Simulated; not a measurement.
The system is Ti.

```xyz
1
Lattice="-1.6410 1.6410 1.6410 1.6410 -1.6410 1.6410 1.6410 1.6410 -1.6410" Properties=species:S:1:pos:R:3 pbc="T T T"
Ti    0.0000    0.0000    0.0000
```

This isn't the form of Ti at room conditions, which is hcp.

Program: an electronic-structure code. Alike in all runs: potentials or basis all-electron LAPW, scalar-relativistic; no spin polarisation; cell as given; k mesh 11 × 11 × 11; cutoff (eV) 227; basis error allowed 0.001 eV/atom.

Task: Order these runs on this cell by their pressure, lowest first.
A. level BLYP; smearing fermi-dirac 0.05 eV
B. level r2SCAN; smearing fermi-dirac 0.05 eV
C. level LDA; smearing gaussian 0.05 eV
D. level PBEsol; smearing fermi-dirac 0.05 eV

Result: C (-11.2 GPa), D (-6.8 GPa), B (-2.8 GPa), A (-0.3 GPa).

Not every run made on this cell is shown here.

Cost: 4 timed runs behind this took 2.1 to 3.4 s of wall time each, on one thread of Arm Neoverse V1 or Intel Xeon 6975P-C (Granite Rapids). The hosts were shared, and the program was a development build.
